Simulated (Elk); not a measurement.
KCl under changes of volume

One of the cells (28.294 Å³/atom); the others are scaled copies at fixed shape and fractional positions:

```
K Cl
1.0
     3.83920    0.00000    0.00000
     0.00000    3.83920    0.00000
     0.00000    0.00000    3.83920
K Cl
1 1
Direct
  0.00000 0.00000 0.00000
  0.50000 0.50000 0.50000
```

Measurements of this composition are mostly on another form, of space group No. 225.

| Property | Result |
| --- | --- |
| Program | Elk 11.2.3 (patched build) |
| Functional | LDA |
| Potentials or basis | APW+lo converged |
| rgkmax | 10 |
| k mesh | 7 × 7 × 7 |
| Occupations | fermi-dirac, width 0.05 eV |
| Spin | no spin polarisation |

```tsv
volume (Å³/atom)	energy over the lowest point (meV/atom)	gap on the mesh (eV)
26.596	0.00	4.65
27.162	?	?
27.728	18.39	4.47
28.294	29.09	4.39
28.860	40.59	4.31
29.426	52.80	4.23
29.991	65.61	4.16
```

Question: What does the run at 27.162 Å³/atom give?

Answer: Energy over the lowest point 8.65 meV/atom; gap on the mesh 4.56 eV.

Worked out: A Birch-Murnaghan fit of order 3 (a polynomial in V^(-2/3)) to the other rows has no minimum within the range. It gives 8.65 meV/atom at 27.162 Å³/atom, against the run's 8.65. A straight line through the other rows of the gap, of slope -4.08 eV per unit of ln V, gives 4.56 eV, against the run's 4.56.

Energies are extrapolated to zero smearing.

Caveats: an odd mesh through Γ misses points on the zone boundary, where band edges often lie.

Time and hardware: 7 timed runs behind this (LDA equation of state; inputs of 2 atoms) took 35 to 41 s of wall time each (median 39 s), on 2 threads of Arm Neoverse V2. Launch command: `OMP_NUM_THREADS=2 elk`. The hosts were shared, so the times are rough.
